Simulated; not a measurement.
Runs of the program on IrO2. It takes space group Pa-3 (No. 205, cubic). The conventional cell has a = 4.903 Å, b = 4.903 Å, c = 4.903 Å, α = 90.00°, β = 90.00°, γ = 90.00°. Ir (site symmetry -3) has 6 O at 2.01 Å as nearest neighbours. Around O (site symmetry 3) lie 3 Ir at 2.01 Å. Measurements of this composition are mostly on another form, of space group No. 136.

```csv
task,level,cell,points for each segment of the path,gap on the mesh (eV),pressure (GPa),relaxed volume (Å³/atom),largest force (eV/Å)
band structure,revPBE,as given,10,none,7.0,-,(a)
band structure,RPBE,as given,10,none,8.6,-,0.02
band structure,LDA,as given,10,none,-15.3,-,0.12
relaxation of cell and atoms,PBE,relaxed,-,none,0.0,9.92,-
relaxation of cell and atoms,RPBE,relaxed,-,none,0.0,(b),-
relaxation of cell and atoms,PBEsol,relaxed,-,none,0.0,9.58,-
```

Alike in all rows: potentials or basis built-in PAW; no spin polarisation; k mesh 6 × 6 × 6; cutoff (eV) 420; smearing fermi-dirac 0.05 eV.

Question: Fill in the values left out.

Answer: (a) 0.03; (b) 10.12.

Caveats: the PAW data sets come from PBE, with cores solved anew for the run's functional, which leaves a small shift of forces and pressure (some runs); spin-orbit coupling is left out, which moves the levels of the heavy elements (some runs); the plane-wave basis is chosen anew once the cell has moved, so the energies of steps on either side of that aren't comparable (some runs); so large a pressure means that the cell lies far from this level's equilibrium, or that cutoff or potentials fall short (some runs).

A k mesh can miss the band edges, and the runs leave out spin-orbit coupling on Ir.

A gap of «none» marks a metal or a gap under the smearing width.

Wall time of the runs with 12 atoms in the input: RPBE band structure, 4.8 s; LDA band structure, 7.8 s; revPBE band structure, 9.8 s; PBEsol cell relaxation, 12 s; PBE cell relaxation, 21 s; RPBE cell relaxation, 21 s. They ran on 4 threads of various AMD EPYC and Intel Xeon processors. Launch command: `dft run input.yaml --threads 4 --pin off --max-ram 11264MiB --backend cpu --events-out ev --progress --plain --runs-dir out`. This isn't a like-for-like benchmark. The hosts were shared, and the program was a development build.
